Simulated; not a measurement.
**Where the states of Te2Pt lie**

```xyz
3
Lattice="4.0470 0.0000 0.0000 -2.0235 3.5048 0.0000 0.0000 0.0000 5.4784" Properties=species:S:1:pos:R:3 pbc="T T T"
Te    2.0235    1.1683    4.1135
Te    0.0000    2.3365    1.3649
Pt    0.0000    0.0000    0.0000
```

The cell is the one relaxed in the Materials Project (mp-399), not relaxed further here; entries there can be hypothetical.

No spin–orbit coupling, which matters for the heavy atoms here.

Computed with an electronic-structure code, DFT, r2SCAN, all-electron LAPW, scalar-relativistic.

The runs use a Γ-centred 9×9×6 k mesh, Fermi–Dirac smearing of 0.05 eV, basis error target 1 meV/atom, no spin polarisation.

Task: Where is the centre of the filled Pt 5d states between -14 eV and the top of the filled states?

Result: -4.47 eV from the Fermi level.

Task: Tabulate the density of states.

Result: States per eV and cell, averaged over 0.6 eV, from -5.8 to 3.6 eV, with energies (bin centres) from the Fermi level; empty bins are left out. The partial columns, the largest 4 alone, are projections on Löwdin-orthogonalised atomic shells (those that the program's projection atoms carry: the occupied ones and, for some elements, an empty d or f shell; other empty shells have no column), summed over atoms of an element. Weights on diffuse s and p shells depend on that basis and aren't pure angular character.
```json
{"E (eV)": "-5.6", "total": "4.90", "Te 5p": "2.02", "Pt 5d": "2.64", "Pt 6s": "0.10", "Te 5s": "0.10"}
{"E (eV)": "-5.0", "total": "1.96", "Te 5p": "0.75", "Pt 5d": "1.04", "Pt 6s": "0.06", "Te 5s": "0.09"}
{"E (eV)": "-4.4", "total": "5.21", "Te 5p": "1.39", "Pt 5d": "3.54", "Pt 6s": "0.09", "Te 5s": "0.14"}
{"E (eV)": "-3.8", "total": "3.33", "Te 5p": "0.42", "Pt 5d": "2.73", "Pt 6s": "0.11", "Te 5s": "0.05"}
{"E (eV)": "-3.2", "total": "2.59", "Te 5p": "1.07", "Pt 5d": "1.31", "Pt 6s": "0.09", "Te 5s": "0.08"}
{"E (eV)": "-2.6", "total": "2.64", "Te 5p": "1.55", "Pt 5d": "0.97", "Pt 6s": "0.02", "Te 5s": "0.04"}
{"E (eV)": "-2.0", "total": "2.29", "Te 5p": "1.56", "Pt 5d": "0.59", "Pt 6s": "0.02", "Te 5s": "0.06"}
{"E (eV)": "-1.4", "total": "1.79", "Te 5p": "1.39", "Pt 5d": "0.29", "Pt 6s": "0.01", "Te 5s": "0.04"}
{"E (eV)": "-0.8", "total": "0.92", "Te 5p": "0.75", "Pt 5d": "0.11", "Pt 6s": "0.01", "Te 5s": "0.02"}
{"E (eV)": "-0.2", "total": "0.50", "Te 5p": "0.37", "Pt 5d": "0.09", "Pt 6s": "0.00", "Te 5s": "0.02"}
{"E (eV)": "0.4", "total": "1.64", "Te 5p": "1.02", "Pt 5d": "0.45", "Pt 6s": "0.02", "Te 5s": "0.08"}
{"E (eV)": "1.0", "total": "2.06", "Te 5p": "1.40", "Pt 5d": "0.50", "Pt 6s": "0.02", "Te 5s": "0.06"}
{"E (eV)": "1.6", "total": "2.57", "Te 5p": "1.86", "Pt 5d": "0.54", "Pt 6s": "0.03", "Te 5s": "0.04"}
{"E (eV)": "2.2", "total": "0.38", "Te 5p": "0.28", "Pt 5d": "0.08", "Pt 6s": "0.00", "Te 5s": "0.01"}
{"E (eV)": "2.8", "total": "0.01", "Te 5p": "0.00", "Pt 5d": "0.00", "Pt 6s": "0.00", "Te 5s": "0.00"}
{"E (eV)": "3.4", "total": "0.71", "Te 5p": "0.22", "Pt 5d": "0.02", "Pt 6s": "0.26", "Te 5s": "0.02"}
```

The run behind this (3 atoms in its input) took 2.3 min of wall time on one thread (processor not recorded). The command was `dft run input.yaml --threads 1 --pin off --max-ram 3072MiB --backend cpu --events-out ev --progress --plain --runs-dir out`. The program was a development build.
